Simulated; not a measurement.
MnSe: the effect of fixed moment

The system is MnSe.

```
CELL_PARAMETERS angstrom
0.00000 2.91000 2.91000
2.91000 0.00000 2.91000
2.91000 2.91000 0.00000
ATOMIC_POSITIONS crystal
Se 0.75000 0.75000 0.75000
Mn 0.00000 0.00000 0.00000
```

Alike in all runs:

- Program: an electronic-structure code
- Task: single point
- Functional: PBE
- Potentials or basis: built-in PAW
- Cutoff: 420 eV (not typed: the program's choice for these potentials)
- k mesh: 7 × 7 × 7
- Occupations: fermi-dirac, width 0.05 eV

```tsv
fixed moment	spin	starting moments	energy over the lowest run (meV/atom)	pressure (GPa)
0	collinear spin, program default start	-	849.8	-15.1
1	collinear spin, ferromagnetic start	[0.0, 1.0] μB	778.6	-9.5
2	collinear spin, ferromagnetic start	[0.0, 2.0] μB	634.4	-11.6
3	collinear spin, ferromagnetic start	[0.0, 3.0] μB	381.7	-8.0
4	collinear spin, ferromagnetic start	[0.0, 4.0] μB	?	?
5	collinear spin, ferromagnetic start	[0.0, 5.0] μB	0.0	3.5
6	collinear spin, ferromagnetic start	[0.0, 6.0] μB	1404.2	12.2
8	collinear spin, ferromagnetic start	[0.0, 8.0] μB	4774.6	29.1
```

What does the run with fixed moment 4 give?

Energy over the lowest run 121.6 meV/atom; pressure -3.3 GPa.

Worked out: The energy over the lowest run follows no smooth curve through the other rows. A parabola through the other rows of the pressure, of slope 5.39 GPa per unit of fixed moment there, gives -2.2 GPa, against the run's -3.3.

Caveats: the total moment is fixed, so each spin has its own Fermi level; the thresholds are loose for stress; a cell with one magnetic atom can't hold antiferromagnetic order, which such compounds often take (some runs); the pressure on the cell as given is tens of GPa (some runs).

Cost: 8 timed runs behind this (PBE single point; inputs of 2 atoms) took 3.1 to 18 s of wall time each (median 3.9 s), on 2 threads of AMD EPYC 7R43 (Zen 3). Launch command: `dft run input.yaml --threads 2 --pin off --max-ram 5632MiB --backend cpu --events-out ev --progress --plain --runs-dir out`. The hosts were shared with other jobs. The program was a development build.
